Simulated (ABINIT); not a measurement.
Here is an ABINIT 10.8.3 (patched build) calculation.

The input run.abi:

```
ndtset 2

pp_dirpath "./"
pseudos "Ca.GGA_PBE-JTH.xml, F.GGA_PBE-JTH.xml"

acell 7.2985328152 7.2985328152 7.2985328152
rprim
     0.0000000000     0.7071067812     0.7071067812
     0.7071067812     0.0000000000     0.7071067812
     0.7071067812     0.7071067812     0.0000000000
ntypat 2
znucl 20 9
natom 3
typat 1 2 2
xred
     0.0000000000     0.0000000000     0.0000000000
     0.7500000000     0.7500000000     0.7500000000
     0.2500000000     0.2500000000     0.2500000000

ecut 23.0
pawecutdg 45.0

ixc 23

occopt 3
tsmear 0.05 eV

nstep 100

iomode 3
prtwf 0
prteig 0
prtebands 0
enunit 1
prtden1 1
prtvha1 1
prtvclmb1 1
prtpot1 1

kptopt1 1
ngkpt1 8 8 8
nshiftk1 1
shiftk1 0.0 0.0 0.0
nband1 16
tolvrs1 1.0e-9

iscf2 -2
getden2 1
nband2 20
nbdbuf2 2
tolwfr2 1.0e-12
kptopt2 -9
ndivsm2 8
prteig2 1
prtvol2 -3
kptbounds2
     0.0000000000     0.0000000000     0.0000000000
     0.5000000000     0.0000000000     0.5000000000
     0.5000000000     0.2500000000     0.7500000000
     0.3750000000     0.3750000000     0.7500000000
     0.0000000000     0.0000000000     0.0000000000
     0.5000000000     0.5000000000     0.5000000000
     0.6250000000     0.2500000000     0.6250000000
     0.5000000000     0.2500000000     0.7500000000
     0.5000000000     0.5000000000     0.5000000000
     0.3750000000     0.3750000000     0.7500000000
```

Potentials or basis: JTH PAW PBE v2.0.

Command:

```bash
$ abinit run.abi > log 2>&1
```

Problem. What does it give for the band gap on the k mesh?

Solution. 7.20 eV, indirect (least direct gap 7.45 eV).

Problem. What does it give for the band gap along the path?

Solution. 7.20 eV, indirect (least direct gap 7.45 eV).

Problem. What does it give for the pressure?

Solution. -2.1 GPa.

Levels at the corners of the path, in eV from the valence-band top:
| point | band 9 | band 10 | band 11 | band 12 | band 13 | band 14 | band 15 | band 16 |
| --- | --- | --- | --- | --- | --- | --- | --- | --- |
| Γ | -2.13 | -0.26 | -0.26 | -0.26 | 7.20 | 9.15 | 9.15 | 11.22 |
| X | -1.66 | -0.37 | -0.37 | 0.00 | 8.09 | 9.48 | 10.10 | 10.86 |
| W | -1.05 | -1.05 | -0.28 | -0.09 | 8.42 | 9.75 | 9.90 | 9.90 |
| K | -1.52 | -0.65 | -0.44 | -0.10 | 8.35 | 9.68 | 9.82 | 10.31 |
| Γ | -2.13 | -0.26 | -0.26 | -0.26 | 7.20 | 9.15 | 9.15 | 11.22 |
| L | -1.30 | -1.25 | -0.84 | -0.84 | 9.38 | 9.38 | 9.72 | 10.66 |
| U | -1.52 | -0.65 | -0.44 | -0.10 | 8.35 | 9.68 | 9.82 | 10.31 |
| W | -1.05 | -1.05 | -0.28 | -0.09 | 8.42 | 9.75 | 9.90 | 9.90 |
| L | -1.30 | -1.25 | -0.84 | -0.84 | 9.38 | 9.38 | 9.72 | 10.66 |
| K | -1.52 | -0.65 | -0.44 | -0.10 | 8.35 | 9.68 | 9.82 | 10.31 |

Caveat: the PAW data sets were made with another functional, which shifts forces and pressure a little.

Timing: the WC band structure behind this (3 atoms in its input) took 83 s (wall time) on one thread of Arm Neoverse V1. The host was shared with other jobs.
